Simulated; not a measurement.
**LiPt: pressure against volume**

One table from this session's results is given with a row withheld; the runs are named, their logs left out.

Method: DFT PBE, scalar-relativistic.

1 further run of the same task is left out (it didn't finish).

**Starting point**

The structure is hexagonal, space group P-6m2 (No. 187). The conventional cell has a = 2.728 Å, b = 2.728 Å, c = 4.226 Å, α = 90.00°, β = 90.00°, γ = 120.00°. Li (site symmetry -6m2) is surrounded by 6 Pt at 2.64 Å and 6 Li at 2.73 Å. Pt (site symmetry -6m2) is surrounded by 6 Li at 2.64 Å and 6 Pt at 2.73 Å.

Structure file:

```
CELL_PARAMETERS angstrom
2.72800 0.00000 0.00000
-1.36400 2.36252 0.00000
0.00000 0.00000 4.22600
ATOMIC_POSITIONS crystal
Li 0.00000 0.00000 0.50000
Pt 0.66667 0.33333 0.00000
```

Structure: COD 1523302, as refined from experiment and not relaxed.

Atoms are numbered in the order of the input: Li1, Pt2.

Set-up of the first run:

File input.yaml:

```yaml
crystal:
  lattice:
    - [2.6727857794, 0.0, 0.0]
    - [-1.3363928897, 2.3147003839, 0.0]
    - [0.0, 0.0, 4.1404647602]
  atoms:
    - { symbol: Li, position: [0.0, 0.0, 0.5] }
    - { symbol: Pt, position: [0.6666666667, 0.3333333333, 0.0] }
kpoints:
  mp_grid: { grid: [17, 17, 10] }
scf:
  occupations: { method: fermi_dirac, width: 0.03 }
hamiltonian:
  xc: pbe
  pseudopotentials: { kind: all_electron, lapw: { basis_error: 0.0005 } }
output:
  forces: true
  stress: true
  eigenvalues: true
```

On the command line:

```bash
dft run input.yaml --threads 1 --pin off --max-ram 2048MiB --backend cpu --events-out ev --progress --plain --runs-dir out
```

Steps of the session up to this table: Volume × 0.9405, LAPW; Volume × 0.9405, PAW; Volume × 0.9405, crystal datasets; Volume × 0.98, LAPW; Volume × 0.98, PAW; Volume × 1.02, LAPW; Volume × 1.02, PAW; Volume × 1.06, LAPW; Volume × 1.06, PAW; Volume × 1.06, crystal datasets.

One of the session's tables, all rows but one given; the rest of the session is left out.

| method | volume (Å³/atom) | pressure (GPa) |
| --- | --- | --- |
| LAPW | 12.808 | 13.25 |
| LAPW | 13.346 | 6.33 |
| LAPW | 13.618 | 3.39 |
| LAPW | 13.891 | 0.79 |
| LAPW | 14.435 | -3.58 |
| PAW | 12.808 | 13.27 |
| PAW | 13.346 | 6.35 |
| PAW | 13.618 | ? |
| PAW | 13.891 | 0.80 |
| PAW | 14.435 | -3.57 |
| crystal datasets | 12.808 | 13.25 |
| crystal datasets | 13.618 | 3.40 |
| crystal datasets | 14.435 | -3.58 |

**Question.** Estimate the row for PAW, 13.618.

The run gave: pressure (GPa): 3.41. In the column «pressure (GPa)» it lies between crystal datasets, 13.618 (3.40) and LAPW, 13.346 (6.33).

To keep in mind: Shape and positions are held, so a fully relaxed modulus can be lower. Warnings in the runs' records: gradients without spin orbit, crystal datasets made.

Run times: 13 timed runs behind this (inputs of 2 atoms) took 14 s to 2.6 min of wall time each (median 62 s), on one thread of Arm Neoverse N1. The hosts were shared with other jobs. The program was a development build.
